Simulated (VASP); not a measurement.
# Co (Im-3m) in VASP: reference runs, part 2 of 3

VASP 6.6.1.

### 3 Single point, PBE, collinear spin, ferromagnetic start (cell strained at random at fixed volume)

The input, INCAR:

```
PREC     = Accurate       # precision mode
ENCUT    = 520            # plane-wave cutoff, eV
EDIFF    = 1E-7           # SCF threshold, eV
ISMEAR   = -1             # smearing method
SIGMA    = 0.05           # smearing width, eV
LREAL    = F              # projectors in reciprocal space
LASPH    = T              # aspherical terms in the spheres
NELM     = 150            # most SCF steps
ALGO     = Normal         # electronic algorithm
ISIF     = 2              # what is computed and relaxed
LWAVE    = F              # write WAVECAR
LCHARG   = T              # write CHGCAR
ISPIN    = 2              # spin polarisation
MAGMOM   = 2              # initial moments
LORBIT   = 11             # projections on sites
LMAXMIX  = 4              # l up to which the mixer works
GGA      = PE             # functional
LELF     = T              # ELF
LVHAR    = T            
NBANDS   = 14             # bands
```

The input, KPOINTS:

```
regular mesh
0
Gamma
  13 13 13
```

The input, POSCAR:

```
Co
1.0
   -1.4162930000      1.3836180000      1.4262450000
    1.4125490000     -1.3717320000      1.4106140000
    1.4131360000      1.3685750000     -1.4143590000
Co
1
Direct
   -0.0071360000     -0.0030130000     -0.0029040000
```

Potentials or basis: VASP PAW PBE potentials, release 64 (Co).

Run with:

```
$ cat potpaw_PBE.64/Co/POTCAR > POTCAR
$ mpirun -np 1 vasp_std > vasp.out
```

OUTCAR:

```text
PREC = Accurate
   ENCUT = 520
   EDIFF = 1E-7
   ISMEAR = -1
   LREAL = F
   LASPH = T
   NELM = 150
   ISIF = 2
   ISPIN = 2
   LORBIT = 11
   GGA = PE

 ion  position               nearest neighbor table
   1  0.993  0.997  0.997-

  LATTYP: Found a triclinic cell.
 ALAT       =     3.9489929111
 B/A-ratio  =     0.6133570622
 C/A-ratio  =     1.0152853858
 COS(alpha) =     0.0010653953
 COS(beta)  =     0.5109519310
 COS(gamma) =     0.8106022673

  Lattice vectors:

 A1 = (  -2.8288420000,   2.7553500000,   0.0156310000)
 A2 = (  -1.4125490000,   1.3717320000,  -1.4106140000)
 A3 = (  -2.8294290000,   0.0150430000,   2.8406040000)

Analysis of symmetry for initial positions (statically):
=====================================================================
 Subroutine PRICEL returns:
 Original cell was already a primitive cell.

 Routine SETGRP: Setting up the symmetry group for a
 triclinic supercell.

 Subroutine GETGRP returns: Found  2 space group operations
 (whereof  1 operations were pure point group operations)
 out of a pool of  2 trial point group operations.

The static configuration has the point symmetry C_1 .
 The point group associated with its full space group is S_2 .

Analysis of symmetry for dynamics (positions and initial velocities):
=====================================================================
 Subroutine PRICEL returns:
 Original cell was already a primitive cell.

 Routine SETGRP: Setting up the symmetry group for a
 triclinic supercell.

 Subroutine GETGRP returns: Found  2 space group operations
 (whereof  1 operations were pure point group operations)
 out of a pool of  2 trial point group operations.

The dynamic configuration has the point symmetry C_1 .
 The point group associated with its full space group is S_2 .

Analysis of structural, dynamic, and magnetic symmetry:
=====================================================================
 Subroutine PRICEL returns:
 Original cell was already a primitive cell.

 Routine SETGRP: Setting up the symmetry group for a
 triclinic supercell.

 Subroutine GETGRP returns: Found  2 space group operations
 (whereof  1 operations were pure point group operations)
 out of a pool of  2 trial point group operations.

The overall configuration has the point symmetry C_1 .
 The point group associated with its full space group is S_2 .

 Subroutine INISYM returns: Found  2 space group operations
 (whereof  1 operations are pure point group operations),
 and found     1 'primitive' translations

----------------------------------------------------------------------------------------

                                     Primitive cell

[... 187 lines left out ...]
     14      42.3182      0.00000
[... 651 lines left out ...]
      3       7.1315      1.00000
      4       8.4377      1.00000
      5       8.9859      1.00000
      6      12.7288      0.00000
      7      18.8080      0.00000
      8      21.5652      0.00000
      9      29.2711      0.00000
     10      36.7799      0.00000
     11      40.4349      0.00000
     12      45.7608      0.00000
     13      46.7121      0.00000
     14      49.2593      0.00000

 [... further k-points ...]

 spin component 2

 k-point     1 :       0.0000    0.0000    0.0000
  band No.  band energies     occupation
      1       1.2280      1.00000
      2       8.7206      1.00000
      3       8.9318      1.00000
      4       8.9787      1.00000
      5      10.5802      0.01531
      6      10.7987      0.00020
      7      35.0383      0.00000
      8      35.1648      0.00000
      9      35.8219      0.00000
     10      40.5966      0.00000
     11      41.0152      0.00000
     12      42.5348      0.00000
     13      42.9170      0.00000
     14      43.1216      0.00000
[... 651 lines left out ...]
      3       8.2485      1.00000
      4      10.5019      0.06929
      5      11.0146      0.00000
      6      13.7642      0.00000
      7      19.4743      0.00000
      8      22.0301      0.00000
      9      29.5651      0.00000
     10      36.8346      0.00000
     11      40.5568      0.00000
     12      46.4262      0.00000
     13      49.1639      0.00000
     14      50.1060      0.00000

 [... further k-points ...]

------------------------ aborting loop because EDIFF is reached ----------------------------------------

 total charge

# of ion       s       p       d       tot
------------------------------------------
    1        0.481   0.516   7.240   8.236

 magnetization (x)

# of ion       s       p       d       tot
------------------------------------------
    1       -0.006  -0.049   1.769   1.713

    CHARGE:  cpu time      0.0000: real time      0.5204
    FORLOC:  cpu time      0.0000: real time      0.0007
    FORNL :  cpu time      0.0000: real time      1.1092
    STRESS:  cpu time      0.0000: real time      1.5335
    FORCOR:  cpu time      0.0000: real time      0.0251
    FORHAR:  cpu time      0.0000: real time      0.0024
    MIXING:  cpu time      0.0000: real time      0.0014
    OFIELD:  cpu time      0.0000: real time      0.0000

  FORCE on cell =-STRESS in cart. coord.  units (eV):
  Direction    XX          YY          ZZ          XY          YZ          ZX
  --------------------------------------------------------------------------------------
  -------------------------------------------------------------------------------------
  Total        0.0084205     -0.0848622      0.0219539      0.0212580     -0.0802883      0.0240216
  in kB        1.2230621    -12.3260420      3.1887605      3.0876723    -11.6616890      3.4890833
  external PRESSURE =      -2.6380731 kB  Pullay stress =       0.0000000 kB

 VOLUME and BASIS-vectors are now :
 -----------------------------------------------------------------------------
  energy-cutoff  :      520.00
  volume of cell :       11.03
      direct lattice vectors                 reciprocal lattice vectors
    -1.416293000  1.383618000  1.426245000     0.000869436  0.361831785  0.350987667
     1.412549000 -1.371732000  1.410614000     0.354363052 -0.001117921  0.352974900
     1.413136000  1.368575000 -1.414359000     0.354301497  0.363757588 -0.001056492

  length of vectors
     2.440176107  2.422142691  2.422883048     0.504098541  0.500165675  0.507789572

 FORCES acting on ions
    electron-ion (+dipol)            ewald-force                    non-local-force                 convergence-correction
 -----------------------------------------------------------------------------------------------
   -.115E-05 -.260E-04 -.518E-05   -.995E-15 0.560E-15 -.350E-14   0.000E+00 -.339E-20 0.339E-20   -.248E-10 0.198E-08 0.963E-09
 -----------------------------------------------------------------------------------------------
   -.115E-05 -.260E-04 -.518E-05   -.995E-15 0.560E-15 -.350E-14   0.000E+00 -.339E-20 0.339E-20   -.248E-10 0.198E-08 0.963E-09

 POSITION                                       TOTAL-FORCE (eV/Angst)
 -----------------------------------------------------------------------------------
      1.41114      1.37075      1.41218         0.000000      0.000000     -0.000000
 -----------------------------------------------------------------------------------
    total drift:                               -0.000001     -0.000026     -0.000005

--------------------------------------------------------------------------------------------------------

  FREE ENERGIE OF THE ION-ELECTRON SYSTEM (eV)
  ---------------------------------------------------
  free  energy   TOTEN  =        -6.9537488079 eV

  energy  without entropy=       -6.9402977467  energy(sigma->0) =       -6.94702328

--------------------------------------------------------------------------------------------------------

    POTLOK:  cpu time      0.0000: real time      0.1340

--------------------------------------------------------------------------------------------------------

     LOOP+:  cpu time      0.0000: real time    196.5336
    4ORBIT:  cpu time      0.0000: real time      0.0000

 total charge

# of ion       s       p       d       tot
------------------------------------------
    1        0.481   0.516   7.240   8.236

 magnetization (x)

# of ion       s       p       d       tot
------------------------------------------
    1       -0.006  -0.049   1.769   1.713

 total amount of memory used by VASP MPI-rank0   253400. kBytes
=======================================================================

   base                                    :      30000. kBytes
   nonl-proj                               :      50805. kBytes
   fftplans                                :       1676. kBytes
   grid                                    :       3981. kBytes
   one-center                              :         31. kBytes
   wavefun                                 :     166907. kBytes

 General timing and accounting informations for this job:
 ========================================================
```

Run time: 3.4 min. Hardware: 1 thread of Intel Xeon Platinum 8559C (Emerald Rapids), shared host; peak memory 0.35 GiB.

Results:

```
Free energy                                           : -6.9537 eV
Pressure                                              : -0.3 GPa
Band gap on the k mesh                                : none (metal or under the smearing width)
Net moment                                            : 1.69 μB per cell
Site moments                                          : Co +1.71 μB
Valence electrons inside the program's atomic spheres : Co 8.24
```

Levels at points of the mesh, in eV from the Fermi level:
Spin up:
| k point | band 2 | band 3 | band 4 | band 5 | band 6 | band 7 | band 8 | band 9 |
| --- | --- | --- | --- | --- | --- | --- | --- | --- |
| (0.00, 0.00, 0.00) | -3.11 | -2.97 | -2.93 | -1.95 | -1.90 | 24.92 | 25.05 | 25.69 |
Spin down:
```tsv
k point	band 1	band 2	band 3	band 4	band 5	band 6	band 7	band 8	band 9
(0.00, 0.00, 0.00)	-9.14	-1.65	-1.44	-1.39	0.21	0.43	24.67	24.79	25.45
```

### 4 Equation of state, PBE, collinear spin, ferromagnetic start, 10.37 Å³/atom (volume scaled by 0.94)

The input, INCAR:

```
SYSTEM = Co
PREC     = Accurate       ! precision mode
ENCUT    = 520            ! plane-wave cutoff, eV
EDIFF    = 1E-7           ! SCF threshold, eV
ISMEAR   = -1             ! smearing method
SIGMA    = 0.05           ! smearing width, eV
LREAL    = .FALSE.        ! projectors in reciprocal space
LASPH    = .TRUE.         ! aspherical terms in the spheres
NELM     = 150            ! most SCF steps
ALGO     = Normal         ! electronic algorithm
ISIF     = 2              ! what is computed and relaxed
LWAVE    = .FALSE.        ! write WAVECAR
LCHARG   = .FALSE.        ! write CHGCAR
ISPIN    = 2              ! spin polarisation
MAGMOM   = 2              ! initial moments
LORBIT   = 11             ! projections on sites
LMAXMIX  = 4              ! l up to which the mixer works
GGA      = PE             ! functional
NBANDS   = 14             ! bands
```

The input, KPOINTS:

```
regular mesh
0
G
  13 13 13
  0 0 0
```

The input, POSCAR:

```
Co
1.0
   -1.3736931920      1.3736931920      1.3736931920
    1.3736931920     -1.3736931920      1.3736931920
    1.3736931920      1.3736931920     -1.3736931920
Co
1
Direct
    0.0000000000      0.0000000000      0.0000000000
```

Run with:

```
$ cat potpaw_PBE.64/Co/POTCAR > POTCAR
$ mpirun -np 1 vasp_std > vasp.out
```

Wall time 25 s (1 thread of Intel Xeon Platinum 8559C (Emerald Rapids), shared host); peak memory 0.13 GiB.

Results (log left out):

```
Free energy                                           : -6.9254 eV
Pressure                                              : 14.6 GPa
Band gap on the k mesh                                : none (metal or under the smearing width)
Net moment                                            : 1.67 μB per cell
Site moments                                          : Co +1.68 μB
Valence electrons inside the program's atomic spheres : Co 8.36
```

### 5 Equation of state, PBE, collinear spin, ferromagnetic start, 10.59 Å³/atom (volume scaled by 0.96)

The input, INCAR:

```
PREC = Accurate
ENCUT = 520
EDIFF = 1E-7
ISMEAR = -1
SIGMA = 0.05
LREAL = F
LASPH = T
NELM = 100
ALGO = Normal
ISIF = 2
LWAVE = F
LCHARG = F
ISPIN = 2
MAGMOM = 2
LORBIT = 11
LMAXMIX = 4
GGA = PE
NBANDS = 14
```

The input, KPOINTS:

```
regular mesh
0
Gamma
  13 13 13
```

The input, POSCAR:

```
Co
1.0
   -1.3833674064      1.3833674064      1.3833674064
    1.3833674064     -1.3833674064      1.3833674064
    1.3833674064      1.3833674064     -1.3833674064
Co
1
Direct
    0.0000000000      0.0000000000      0.0000000000
```

Run with:

```
$ cat potpaw_PBE.64/Co/POTCAR > POTCAR
$ mpirun -np 1 vasp_std > vasp.out
```

Run time: 27 s. Hardware: 1 thread of Intel Xeon Platinum 8559C (Emerald Rapids), shared host; peak memory 0.13 GiB.

It converged, with:

| Property | Result |
| --- | --- |
| Free energy | -6.9416 eV |
| Pressure | 9.1 GPa |
| Band gap on the k mesh | none (metal or under the smearing width) |
| Net moment | 1.68 μB per cell |
| Site moments | Co +1.69 μB |
| Valence electrons inside the program's atomic spheres | Co 8.32 |

### 6 Equation of state, PBE, collinear spin, ferromagnetic start, 10.81 Å³/atom (volume scaled by 0.98)

The input, INCAR:

```
  PREC = Accurate
  ENCUT = 520
  EDIFF = 1E-7
  ISMEAR = -1
  SIGMA = 0.05
  LREAL = F
  LASPH = T
  NELM = 150
  ALGO = Normal
  ISIF = 2
  LWAVE = F
  LCHARG = F
  ISPIN = 2
  MAGMOM = 2
  LORBIT = 11
  LMAXMIX = 4
  GGA = PE
  NBANDS = 14
```

KPOINTS is that of step 5.

The input, POSCAR:

```
Co
1.0
   -1.3929081728      1.3929081728      1.3929081728
    1.3929081728     -1.3929081728      1.3929081728
    1.3929081728      1.3929081728     -1.3929081728
Co
1
Direct
    0.0000000000      0.0000000000      0.0000000000
```

Potentials or basis: VASP PAW PBE potentials, release 64 (Co).

Run with:

```
$ cat potpaw_PBE.64/Co/POTCAR > POTCAR
$ mpirun -np 1 vasp_std > vasp.out
```

Run time: 28 s. Hardware: 1 thread of Intel Xeon Platinum 8559C (Emerald Rapids), shared host; peak memory 0.13 GiB.

Results (log left out):

- Free energy: -6.9507 eV
- Pressure: 4.1 GPa
- Band gap on the k mesh: none (metal or under the smearing width)
- Net moment: 1.68 μB per cell
- Site moments: Co +1.70 μB
- Valence electrons inside the program's atomic spheres: Co 8.28

### 7 Equation of state, PBE, collinear spin, ferromagnetic start, 11.25 Å³/atom (volume scaled by 1.02)

The input, INCAR:

```
SYSTEM = Co
  ALGO = Normal
  EDIFF = 1E-7
  ENCUT = 520
  GGA = PE
  ISIF = 2
  ISMEAR = -1
  ISPIN = 2
  LASPH = .TRUE.
  LCHARG = .FALSE.
  LMAXMIX = 4
  LORBIT = 11
  LREAL = .FALSE.
  LWAVE = .FALSE.
  MAGMOM = 2
  NBANDS = 14
  NELM = 120
  PREC = Accurate
  SIGMA = 0.05
```

The input, KPOINTS:

```
k-points
0
G
  13 13 13
  0 0 0
```

The input, POSCAR:

```
Co
1.0
   -1.4116071581      1.4116071581      1.4116071581
    1.4116071581     -1.4116071581      1.4116071581
    1.4116071581      1.4116071581     -1.4116071581
Co
1
Direct
    0.0000000000      0.0000000000      0.0000000000
```

Run with:

```
$ cat potpaw_PBE.64/Co/POTCAR > POTCAR
$ mpirun -np 1 vasp_std > vasp.out
```

It took 30 s on 1 thread of Intel Xeon Platinum 8559C (Emerald Rapids), shared host; peak memory 0.13 GiB.

The run converged. Its results:

- Free energy: -6.9502 eV
- Pressure: -4.1 GPa
- Band gap on the k mesh: none (metal or under the smearing width)
- Net moment: 1.70 μB per cell
- Site moments: Co +1.73 μB
- Valence electrons inside the program's atomic spheres: Co 8.20

### 8 Equation of state, PBE, collinear spin, ferromagnetic start, 11.47 Å³/atom (volume scaled by 1.04)

Edit INCAR of step 7 so:

```diff
@@ -16,3 +16,3 @@
   NBANDS = 14
-  NELM = 120
+  NELM = 150
   PREC = Accurate
```

KPOINTS is that of step 7.

The input, POSCAR:

```
Co
1.0
   -1.4207736952      1.4207736952      1.4207736952
    1.4207736952     -1.4207736952      1.4207736952
    1.4207736952      1.4207736952     -1.4207736952
Co
1
Direct
    0.0000000000      0.0000000000      0.0000000000
```

Run with:

```
$ cat potpaw_PBE.64/Co/POTCAR > POTCAR
$ mpirun -np 1 vasp_std > vasp.out
```

Wall time 30 s (1 thread of Intel Xeon Platinum 8559C (Emerald Rapids), shared host); peak memory 0.13 GiB.

The run converged. Its results:

```
Free energy                                           : -6.9421 eV
Pressure                                              : -7.5 GPa
Band gap on the k mesh                                : none (metal or under the smearing width)
Net moment                                            : 1.72 μB per cell
Site moments                                          : Co +1.75 μB
Valence electrons inside the program's atomic spheres : Co 8.16
```

(Part 2 of 3 ends here.)
